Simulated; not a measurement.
# Cr (Im-3m): notebook

Runs on Cr. Level: PBEsol. Tasks: single point.

Program: an electronic-structure code. These are calculated values, not measurements. Logs are shortened: lines on timing, memory, paths and dates and some standing lists are left out, and cuts for length are marked.

## Step 1: Starting point

The structure is cubic, space group Im-3m (No. 229). Conventional cell: a = 2.969 Å, b = 2.969 Å, c = 2.969 Å, α = 90.00°, β = 90.00°, γ = 90.00°. Around Cr (site symmetry m-3m) lie 8 Cr at 2.57 Å.

## Step 2: Single point, PBEsol, collinear spin, random start

File input.yaml:

```yaml
crystal:
  lattice:
    - [-1.4844496776, 1.4844496776, 1.4844496776]
    - [1.4844496776, -1.4844496776, 1.4844496776]
    - [1.4844496776, 1.4844496776, -1.4844496776]
  atoms:
    - { symbol: Cr, position: [0.0, 0.0, 0.0], spin: -1.14 }
hamiltonian:
  xc: pbesol
  pseudopotentials: { kind: paw }
magnetization:
  spin_polarized: true
kpoints:
  mp_grid: { grid: [12, 12, 12] }
scf:
  occupations: { method: fermi_dirac, width: 0.05 }
output:
  forces: true
  stress: true
  eigenvalues: true
```

Potentials or basis: built-in PAW.

Started as:

```sh
$ dft run input.yaml --threads 2 --pin off --max-ram 5632MiB --backend cpu --events-out ev --progress --plain --runs-dir out
```

Standard output:

```text
Warning: RAYON_NUM_THREADS=2 ignored (pool sized by the plan → 2); use --threads N
Engine: dft, aarch64-unknown-linux-gnu
Pseudopotentials: kind: paw
Pseudopotential: Cr, paw, valence charge 14, recommended cutoff 420 eV (normal), Cr.paw
Functional definition: PBEsol
  exchange = pbesol_x
  correlation = pbesol_c
Crystal: 1 atoms, lattice volume = 13.084 Å³
Basis set: ecut = 420 eV, 249 PW (Γ), exchange–correlation on 36×36×36 points (8 copies of the dense FFT grid, shifted against one another)
Bands: 12, of which v1, the nominal top of the filled ones, is band 7 counted from 1 (6 counted from 0)
Symmetry: 48 space group operations
Space group: Im-3m (ITA 229), of the structure as read, at distance tolerance 2.4e-5 Å
Magnetic group: BNS 229.140 (UNI 1642), of the structure as read, at distance tolerance 2.4e-5 Å
k-points: 72 of 1728
Non-local potential: Cr, projectors of the file, l = 0: 3, l = 1: 2, l = 2: 3, l = 3: 1
PAW form: soft (Blöchl's): semilocal exchange-correlation on the pseudo side does not see the compensation charge
PAW frozen core: Cr, regenerated for the run's functional, and the local potential with it (the file was generated under x = pbe(κ = 0.804, μ = 0.2195149727645171), c = pbe(β = 0.06672455060314922))
PAW one-centre angular grid: Cr, 590 points (default); XC on 64 Gauss nodes
Initial density: superposition of atomic densities (chi_scale 0.1, normalization cell)
Starting moments: Σ|m| = 1.14 μB on 1 of 1 site
Initial wavefunctions: pseudopotential atomic-orbital guess
Functional: x = pbesol(κ = 0.804, μ = 0.12345679012345678), c = pbesol(β = 0.046)
SCF iter   1: F=—  HF=-3351.408063 eV  |F-HF|=—  |Δ(HF+E_count)|=         —  Δρ=1.98e-1 (↑6.41e-2 ↓1.98e-1)  dr2=6.38e0  dr2_m=8.74e-1  M=-0.045 μB ∫|m|=0.048 μB  β_m=0.30  ethr=3.10e-3  ⟨swp⟩=3.7  Hψ=7952  notcnv=0
Mixer restart at iter 1: flushing history
preconditioner: auto → none  [metal: Δε(μ)=0.018 eV  Ē_g=9.225 eV  σ=0.050 eV  W_gap=0.09  n_scr=0 (ndim 8)  ℏωp=25.1 eV  f_vac=0.000  D(μ)=0.49/eV (n_scr^D=0)]
SCF iter   2: F=—  HF=-3349.137688 eV  |F-HF|=—  |Δ(HF+E_count)|=    2.27e0  Δρ=7.44e-2 (↑5.06e-2 ↓7.44e-2)  dr2=2.50e-1  dr2_m=4.07e-1  M=-0.068 μB ∫|m|=0.068 μB  β_m=0.35  ethr=3.10e-3  ⟨swp⟩=2.1  Hψ=4572  notcnv=0  defer=48
SCF iter   3: F=—  HF=-3349.006415 eV  |F-HF|=—  |Δ(HF+E_count)|=   1.31e-1  Δρ=3.67e-2 (↑3.67e-2 ↓3.61e-2)  dr2=2.65e-2  dr2_m=1.42e-1  M=-0.052 μB ∫|m|=0.052 μB  β_m=0.60  ethr=1.78e-3  ⟨swp⟩=2.0  Hψ=3008  notcnv=0  defer=37
SCF iter   4: F=—  HF=-3348.972777 eV  |F-HF|=—  |Δ(HF+E_count)|=   3.36e-2  Δρ=2.11e-3 (↑1.87e-3 ↓2.11e-3)  dr2=1.83e-4  dr2_m=3.83e-4  M=-0.008 μB ∫|m|=0.008 μB  β_m=0.80  ethr=1.89e-4  ⟨swp⟩=2.5  Hψ=3418  notcnv=0  defer=37
SCF iter   5: F=—  HF=-3348.972918 eV  |F-HF|=—  |Δ(HF+E_count)|=   1.40e-4  Δρ=8.84e-4 (↑7.92e-4 ↓8.84e-4)  dr2=2.87e-4  dr2_m=4.54e-6  M=-0.001 μB ∫|m|=0.002 μB  β_m=0.84  ethr=1.31e-6  ⟨swp⟩=2.0  Hψ=3108  notcnv=0  defer=37
SCF iter   6: F=—  HF=-3348.972870 eV  |F-HF|=—  |Δ(HF+E_count)|=   4.73e-5  Δρ=9.63e-5 (↑9.63e-5 ↓5.73e-5)  dr2=5.16e-7  dr2_m=5.47e-7  M=-0.000 μB ∫|m|=0.001 μB  β_m=0.92  ethr=1.31e-6  ⟨swp⟩=2.7  Hψ=2717  notcnv=0  defer=37
SCF iter   7: F=—  HF=-3348.972871 eV  |F-HF|=—  |Δ(HF+E_count)|=   7.69e-7  Δρ=2.67e-5 (↑2.67e-5 ↓2.03e-5)  dr2=1.50e-7  dr2_m=2.12e-8  M=-0.000 μB ∫|m|=0.000 μB  β_m=0.96  ethr=3.69e-9  ⟨swp⟩=2.1  Hψ=2622  notcnv=0  defer=37
SCF iter   8: F=—  HF=-3348.972871 eV  |F-HF|=—  |Δ(HF+E_count)|=   1.61e-8  Δρ=3.08e-6 (↑2.96e-6 ↓3.08e-6)  dr2=1.80e-9  dr2_m=4.90e-10  M=-0.000 μB ∫|m|=0.000 μB  β_m=0.98  ethr=1.07e-9  ⟨swp⟩=2.3  Hψ=2339  notcnv=0  defer=37
SCF iter   9: F=—  HF=-3348.972871 eV  |F-HF|=—  |Δ(HF+E_count)|=  7.66e-10  Δρ=2.54e-7 (↑2.54e-7 ↓2.13e-7)  dr2=6.95e-13  dr2_m=6.21e-12  M=-0.000 μB ∫|m|=0.000 μB  β_m=0.99  ethr=1.29e-11  ⟨swp⟩=2.6  Hψ=2669  notcnv=0  defer=37
SCF iter  10: F=-3348.972871 eV  HF=-3348.972871 eV  |F-HF|=9.09e-13  |Δ(HF+E_count)|=  1.18e-11  Δρ=4.26e-8 (↑1.64e-8 ↓4.26e-8)  dr2=1.06e-13  dr2_m=8.54e-14  M=-0.000 μB ∫|m|=0.000 μB  ethr=1.00e-12  ⟨swp⟩=1.9  Hψ=4528  notcnv=0
SCF 1 converged in 10 iterations: F = -3348.972871 eV  dr2 = 1.06e-13
the search or the solves at the SCF's close seem to have found levels that the self-consistency loop had missed (the run counts 1). By its estimate they hold under 1e-12 electrons; where the run keeps them, the occupations were computed again with them
WARN: the starting moments were not kept: the SCF closed with an absolute magnetisation of 2.6e-7 μB, where they sum to 1.14 μB in size (1 site). That is at most 0.1 of that sum. Measured as dr2_m measures the in/out step, that magnetisation stands 2.1e-14 eV from none, at or under the dr2_threshold of 1.0e-7 eV: it is no larger than a step whose dr2_m would equal this threshold. The system may hold no moment; this SCF shows only that its start led to no more than that. To try another start: raise the starting moments (crystal.atoms[].spin, magnetization.per_species, magnetization.initial_magnetization, or on a non-collinear deck that types none of these the spinor_matrix: blocks that start its atoms; where the total moment is fixed, keep their sum and leave initial_magnetization as it is; typed ones take the place of any that the run laid by itself, positive ones on a crystal's lanthanoids without a Hubbard term where scf.initial_density.shell_occupations: [] is typed) or, if the notice of its spin-set hold's release reads "site moments contracting" or "site moments show no strong build", lengthen the hold (scf.mixing.spin_hold: { on: { confirm: 4 } }). Each may lead to a state that holds a moment. A second SCF, from the converged charge density, with the starting moments and any scf.initial_density.shell_occupations laid on it anew, would have followed, and was not run: the deck does not ask for one (magnetization.retry_lost_moments is false, the default). To let it run, set magnetization.retry_lost_moments: true and run the deck again, where that key's refused combinations let it; where memory then withholds it, that run's warning says so.
SCF converged after 10 iterations
Magnetization: -0.0000 μB (7.0000 up, 7.0000 down)
Absolute magnetization: 0.0000 μB (∫|ρ↑−ρ↓|, with the PAW one-centre terms)
Spin contamination: 0.0000 ħ² per cell (⟨S²⟩ above its minimum at these occupations)
Per-site moments (μB) at R_I (Å): [(3.3824778030075654e-8, 1.0605961834390063)]
Free energy (F): -3348.972871 eV
Harris-Foulkes:  -3348.972871 eV  (|F-HF|=9.09e-13)
Internal energy: -3348.966565 eV  (E = F + TS)
E sigma→0 (E₀):  -3348.969718 eV
Entropy (-TS):   -0.006306 eV (-6.306 meV/atom)
Fermi energy:    16.593967 eV
--- Per-component energies (eV) ---
  E_band       = -180.795692
  E_kinetic    = 340.027159
  E_local      = -1282.790591  (includes V_loc(G=0)·N_el)
  E_nonlocal   = 79.107542
  E_hartree    = 548.325336
  E_xc         = -137.907496
  E_vxc        = -176.630835  (∫ρ·V_xc dr)
  E_paw        = -1166.103060  (= ΣΔE_a)
  E_vpaw       = -237.159921  (= ΣTr[D̂ρ^β])
  E_aug_tail   = 0.000299  (compensation charges beyond the density's cutoff)
  E_ewald      = -1729.785753
  E_core_change = 0.160000  (= ΣΔE_core)
  E_smearing   = -0.006306  (= −TS)
  E_closure    = -0.000000  (closes the sum)
  Σ components = -3348.972871   (vs F -3348.972871, Δ=0.00e0)
--- Forces (eV/Å), atoms counted from 1 ---
  atom   1  Cr    -0.00000000     0.00000000     0.00000000
  max |Σ_I F_I| component: 8.22e-32 eV/Å
--- Stress (GPa, compression-positive) ---
      -32.211344       0.000000       0.000000
       -0.000000     -32.211344      -0.000000
       -0.000000       0.000000     -32.211344
  P = ⅓ Tr σ = -32.2113 GPa (-322.113 kbar)
--- Band table (eV; the first three rows and the last of 144) ---
  k-point 0 ↑: bands = ["-54.9692", "-26.0335", "-26.0335", "-26.0335", "9.1902", "15.8859", "15.8859", "15.8859", "17.6112", "17.6112", "37.9229", "37.9229"]
  k-point 1 ↑: bands = ["-54.9607", "-26.0767", "-26.0472", "-26.0337", "9.4625", "15.7886", "15.8674", "16.0612", "17.5097", "17.6188", "37.0267", "37.7485"]
  k-point 2 ↑: bands = ["-54.9374", "-26.1938", "-26.0846", "-26.0341", "10.2341", "15.5308", "15.7593", "16.5602", "17.3455", "17.6467", "34.7993", "36.8839"]
  k-point 71 ↓: bands = ["-54.7501", "-26.4712", "-26.4712", "-26.4712", "12.9920", "12.9920", "18.7398", "18.7398", "18.7398", "26.1134", "26.1134", "26.1134"]
```

Run time: 1.4 s. Hardware: 2 threads of Arm Neoverse V2, shared host; peak memory 0.28 GiB.

What came out:

```yaml
Free_energy: -3348.9729 eV
Pressure: -32.2 GPa
Band_gap_on_the_k_mesh: none (metal or under the smearing width)
Net_moment: 0.00 μB per cell
Absolute_moment: 0.00 μB per cell
```

Caveat: the pressure on the cell as given is tens of GPa; the PAW data sets come from PBE, with cores solved anew for the run's functional, which leaves a small shift of forces and pressure; the starting moments weren't kept.

## Step 3: Single point, PBEsol, collinear spin, ferromagnetic start

input.yaml: that of step 2 with these lines changed.

```diff
@@ -6,3 +6,3 @@
   atoms:
-    - { symbol: Cr, position: [0.0, 0.0, 0.0], spin: -1.14 }
+    - { symbol: Cr, position: [0.0, 0.0, 0.0], spin: 4.5 }
 hamiltonian:
```

Potentials or basis: built-in PAW.

Started as:

```sh
$ dft run input.yaml --threads 2 --pin off --max-ram 5632MiB --backend cpu --events-out ev --progress --plain --runs-dir out
```

Standard output:

```text
Warning: RAYON_NUM_THREADS=2 ignored (pool sized by the plan → 2); use --threads N
Engine: dft, aarch64-unknown-linux-gnu
Pseudopotentials: kind: paw
Pseudopotential: Cr, paw, valence charge 14, recommended cutoff 420 eV (normal), Cr.paw
Functional definition: PBEsol
  exchange = pbesol_x
  correlation = pbesol_c
Crystal: 1 atoms, lattice volume = 13.084 Å³
Basis set: ecut = 420 eV, 249 PW (Γ), exchange–correlation on 36×36×36 points (8 copies of the dense FFT grid, shifted against one another)
Bands: 14, of which v1, the nominal top of the filled ones, is band 7 counted from 1 (6 counted from 0)
Symmetry: 48 space group operations
Space group: Im-3m (ITA 229), of the structure as read, at distance tolerance 2.4e-5 Å
Magnetic group: BNS 229.140 (UNI 1642), of the structure as read, at distance tolerance 2.4e-5 Å
k-points: 72 of 1728
Non-local potential: Cr, projectors of the file, l = 0: 3, l = 1: 2, l = 2: 3, l = 3: 1
PAW form: soft (Blöchl's): semilocal exchange-correlation on the pseudo side does not see the compensation charge
PAW frozen core: Cr, regenerated for the run's functional, and the local potential with it (the file was generated under x = pbe(κ = 0.804, μ = 0.2195149727645171), c = pbe(β = 0.06672455060314922))
PAW one-centre angular grid: Cr, 590 points (default); XC on 64 Gauss nodes
Initial density: superposition of atomic densities (chi_scale 0.1, normalization cell)
Starting moments: Σ|m| = 4.5 μB on 1 of 1 site
Initial wavefunctions: pseudopotential atomic-orbital guess
Functional: x = pbesol(κ = 0.804, μ = 0.12345679012345678), c = pbesol(β = 0.046)
SCF iter   1: F=—  HF=-3353.173177 eV  |F-HF|=—  |Δ(HF+E_count)|=         —  Δρ=4.38e-1 (↑4.38e-1 ↓2.39e-1)  dr2=6.17e0  dr2_m=1.32e1  M=0.297 μB ∫|m|=0.299 μB  β_m=0.30  ethr=3.10e-3  ⟨swp⟩=4.0  Hψ=8681  notcnv=0
Mixer restart at iter 1: flushing history
preconditioner: auto → none  [metal: Δε(μ)=0.028 eV  Ē_g=12.991 eV  σ=0.050 eV  W_gap=0.14  n_scr=0 (ndim 8)  ℏωp=25.1 eV  f_vac=0.000  D(μ)=0.74/eV (n_scr^D=12)]
SCF iter   2: F=—  HF=-3349.944220 eV  |F-HF|=—  |Δ(HF+E_count)|=    3.23e0  Δρ=2.42e-1 (↑2.42e-1 ↓2.17e-1)  dr2=2.50e-1  dr2_m=6.26e0  M=0.302 μB ∫|m|=0.302 μB  β_m=0.49  ethr=3.10e-3  ⟨swp⟩=2.0  Hψ=4996  notcnv=0  defer=196
[... 10 lines left out ...]
WARN: the starting moments were not kept: the SCF closed with an absolute magnetisation of 9.1e-8 μB, where they sum to 4.5 μB in size (1 site). That is at most 0.1 of that sum. Measured as dr2_m measures the in/out step, that magnetisation stands 2.8e-15 eV from none, at or under the dr2_threshold of 1.0e-7 eV: it is no larger than a step whose dr2_m would equal this threshold. The system may hold no moment; this SCF shows only that its start led to no more than that. To try another start: raise the starting moments (crystal.atoms[].spin, magnetization.per_species, magnetization.initial_magnetization, or on a non-collinear deck that types none of these the spinor_matrix: blocks that start its atoms; where the total moment is fixed, keep their sum and leave initial_magnetization as it is; typed ones take the place of any that the run laid by itself, positive ones on a crystal's lanthanoids without a Hubbard term where scf.initial_density.shell_occupations: [] is typed) or, if the notice of its spin-set hold's release reads "site moments contracting" or "site moments show no strong build", lengthen the hold (scf.mixing.spin_hold: { on: { confirm: 4 } }). Each may lead to a state that holds a moment. A second SCF, from the converged charge density, with the starting moments and any scf.initial_density.shell_occupations laid on it anew, would have followed, and was not run: the deck does not ask for one (magnetization.retry_lost_moments is false, the default). To let it run, set magnetization.retry_lost_moments: true and run the deck again, where that key's refused combinations let it; where memory then withholds it, that run's warning says so.
SCF converged after 10 iterations
Magnetization: 0.0000 μB (7.0000 up, 7.0000 down)
Absolute magnetization: 0.0000 μB (∫|ρ↑−ρ↓|, with the PAW one-centre terms)
Spin contamination: 0.0000 ħ² per cell (⟨S²⟩ above its minimum at these occupations)
Per-site moments (μB) at R_I (Å): [(-2.1624274836673225e-8, 1.0605961834390063)]
Free energy (F): -3348.972871 eV
Harris-Foulkes:  -3348.972871 eV  (|F-HF|=1.36e-12)
Internal energy: -3348.966565 eV  (E = F + TS)
E sigma→0 (E₀):  -3348.969718 eV
Entropy (-TS):   -0.006306 eV (-6.306 meV/atom)
Fermi energy:    16.593966 eV
--- Per-component energies (eV) ---
  E_band       = -180.795701
  E_kinetic    = 340.027161
  E_local      = -1282.790621  (includes V_loc(G=0)·N_el)
  E_nonlocal   = 79.107549
  E_hartree    = 548.325359
  E_xc         = -137.907494
  E_vxc        = -176.630833  (∫ρ·V_xc dr)
  E_paw        = -1166.103065  (= ΣΔE_a)
  E_vpaw       = -237.159924  (= ΣTr[D̂ρ^β])
  E_aug_tail   = 0.000299  (compensation charges beyond the density's cutoff)
  E_ewald      = -1729.785753
  E_core_change = 0.160000  (= ΣΔE_core)
  E_smearing   = -0.006306  (= −TS)
  E_closure    = -0.000000  (closes the sum)
  Σ components = -3348.972871   (vs F -3348.972871, Δ=0.00e0)
--- Forces (eV/Å), atoms counted from 1 ---
  atom   1  Cr    -0.00000000     0.00000000    -0.00000000
  max |Σ_I F_I| component: 1.05e-31 eV/Å
--- Stress (GPa, compression-positive) ---
      -32.211347      -0.000000      -0.000000
        0.000000     -32.211347       0.000000
       -0.000000       0.000000     -32.211347
  P = ⅓ Tr σ = -32.2113 GPa (-322.113 kbar)
--- Band table (eV; the first three rows and the last of 144) ---
  k-point 0 ↑: bands = ["-54.9692", "-26.0335", "-26.0335", "-26.0335", "9.1902", "15.8859", "15.8859", "15.8859", "17.6112", "17.6112", "37.9229", "37.9229", "37.9229", "43.9882"]
  k-point 1 ↑: bands = ["-54.9607", "-26.0767", "-26.0472", "-26.0337", "9.4625", "15.7886", "15.8674", "16.0612", "17.5097", "17.6188", "37.0267", "37.7485", "38.0229", "43.2256"]
  k-point 2 ↑: bands = ["-54.9374", "-26.1938", "-26.0846", "-26.0341", "10.2341", "15.5308", "15.7593", "16.5602", "17.3455", "17.6467", "34.7993", "36.8839", "38.2638", "42.1397"]
  k-point 71 ↓: bands = ["-54.7501", "-26.4712", "-26.4712", "-26.4712", "12.9920", "12.9920", "18.7398", "18.7398", "18.7398", "26.1134", "26.1134", "26.1134", "32.2920", "32.2920"]
```

Wall time 1.3 s (2 threads of Arm Neoverse V2, shared host); peak memory 0.28 GiB.

Results:

| Quantity | Value |
| --- | --- |
| Free energy | -3348.9729 eV |
| Pressure | -32.2 GPa |
| Band gap on the k mesh | none (metal or under the smearing width) |
| Net moment | 0.00 μB per cell |
| Absolute moment | 0.00 μB per cell |

Caveat: the starting moments collapsed, and a magnetic state may lie lower; the pressure on the cell as given is tens of GPa; the PAW data sets come from PBE, with cores solved anew for the run's functional, which leaves a small shift of forces and pressure; the starting moments weren't kept.

## Step 4: Single point, PBEsol, collinear spin, program default start

input.yaml: that of step 3 with these lines changed.

```diff
@@ -6,3 +6,3 @@
   atoms:
-    - { symbol: Cr, position: [0.0, 0.0, 0.0], spin: 4.5 }
+    - { symbol: Cr, position: [0.0, 0.0, 0.0] }
 hamiltonian:
@@ -12,6 +12,9 @@
   spin_polarized: true
+  initial_magnetization: 0.0
+  spin_locking: { lock_magnetization: hard }
 kpoints:
-  mp_grid: { grid: [12, 12, 12] }
+  mp_grid: { grid: [10, 10, 10] }
 scf:
   occupations: { method: fermi_dirac, width: 0.05 }
+  lower_state_search: "off"
 output:
```

Started as:

```sh
$ dft run input.yaml --threads 2 --pin off --max-ram 5632MiB --backend cpu --events-out ev --progress --plain --runs-dir out
```

Run time: 0.44 s. Hardware: 2 threads of Arm Neoverse V2, shared host; peak memory 0.24 GiB.

It converged, with:

| Quantity | Value |
| --- | --- |
| Free energy | -3348.9698 eV |
| Pressure | -31.8 GPa |
| Net moment | 0.00 μB per cell |
| Absolute moment | 0.00 μB per cell |

Caveat: the pressure on the cell as given is tens of GPa; the total moment is fixed, so each spin has its own Fermi level; the PAW data sets come from PBE, with cores solved anew for the run's functional, which leaves a small shift of forces and pressure; the thresholds are loose for stress.
